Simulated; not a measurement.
# LiBr: a single-point run

Wanted: a converged single-point run for LiBr, and a check of what comes out. The structure is shown as the input types it.

Computed with an electronic-structure code (density functional or hybrid calculation with the settings of its input, plane waves (as first typed), unless a step's input says otherwise).

6 further runs of the same task are left out: 1 for a known fault of the program, 5 that didn't finish.

## 1. Starting point

Symmetry: Fm-3m, No. 225, cubic system. Conventional cell: a = 5.479 Å, b = 5.479 Å, c = 5.479 Å, α = 90.00°, β = 90.00°, γ = 90.00°. Around Li (site symmetry m-3m) lie 6 Br at 2.74 Å. Around Br (site symmetry m-3m) lie 6 Li at 2.74 Å.

Structure file:

```xyz
2
Lattice="0.0000 2.7395 2.7395 2.7395 0.0000 2.7395 2.7395 2.7395 0.0000" Properties=species:S:1:pos:R:3 pbc="T T T"
Li    0.0000    0.0000    0.0000
Br    2.7395    2.7395    2.7395
```

## 2. Input and run

The input, input.yaml:

```yaml
crystal:
  lattice:
    - [0.0, 2.7395485816, 2.7395485816]
    - [2.7395485816, 0.0, 2.7395485816]
    - [2.7395485816, 2.7395485816, 0.0]
  atoms:
    - { symbol: Li, position: [0.0, 0.0, 0.0] }
    - { symbol: Br, position: [0.5, 0.5, 0.5] }
kpoints:
  mp_grid: { grid: [2, 4, 6] }
hamiltonian:
  xc: pbe
scf:
  occupations: { method: fixed }
  n_extra_bands: 4
output:
  forces: true
  stress: true
  eigenvalues: true
```

The run is started by

```console
dft run input.yaml --threads 4 --pin off --max-ram 3686MiB --backend cpu --events-out ev --progress --plain --runs-dir out
```

**Question.** How will this run end, and is anything wrong with its input?

The run converged and reported no error, with warnings (symmetry narrowed by mesh). Its log warns: «crystal.symmetry: narrowed to the stabiliser of the k-point mesh — unitary ops 48 → 4; excluded 44 operations that carry a point of the 2×4×6 mesh (shift [0, 0 ...»

The suspect setting: kpoints.mp_grid.grid is [2, 4, 6]. The mesh doesn't respect the lattice's symmetry: fewer operations survive, and spurious anisotropy appears.

Run again and compare: set kpoints.mp_grid.grid to [6, 6, 6].

Of two timed runs behind this (inputs of 2 atoms), the shorter needed 0.56 s of wall time and the longer 0.76 s, on 4 threads of Intel Xeon Platinum 8259CL (Skylake/Cascade Lake). For example: PBE single point, 0.56 s. The hosts were shared, so the times are rough. The program was a development build.
